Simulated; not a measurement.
# CdHgTe$_{2}$ (R3m), a sublattice moved along a line

Computed with an electronic-structure code, DFT PBEsol, scalar-relativistic, plane waves, PAW. Settings: plane waves to 420 eV, k-mesh 12×12×12 (Γ-centred), Gaussian smearing 0.15 eV. Spin–orbit coupling is left out, which can shift energies with elements as heavy as these. No spin polarisation. Energies are free energies at this smearing, counted from the undisturbed cell; pressure is positive in compression.

Zero of the scan (relaxed at this level; it needn't be the usual structure):

```
CELL_PARAMETERS angstrom
2.29951 1.32762 7.49501
-2.29951 1.32762 7.49501
0.00000 -2.65524 7.49501
ATOMIC_POSITIONS crystal
Cd 0.99974 0.99974 0.99974
Hg 0.49996 0.49996 0.49996
Te 0.12489 0.12489 0.12489
Te 0.62541 0.62541 0.62541
```

Every Cd atom is moved by x along the Cartesian unit vector (0.000, 1.000, 0.000); the cell and all other atoms stay fixed. The cell is metallic on the mesh throughout.

```tsv
x (Å)	ΔE (meV/cell)	force along x on the moved atoms (eV/Å)	pressure (GPa)
-0.5000	912.5	4.76	3.0
-0.2500	171.9	1.56	0.6
0.0000	0.0	0.00	0.0
0.1250	30.3	-0.46	0.1
0.3750	223.8	-1.03	0.8
```

Cost: 5 runs of about 4.7 core-minutes in all, on AMD EPYC 9R45 (Zen 5) (shared hosts).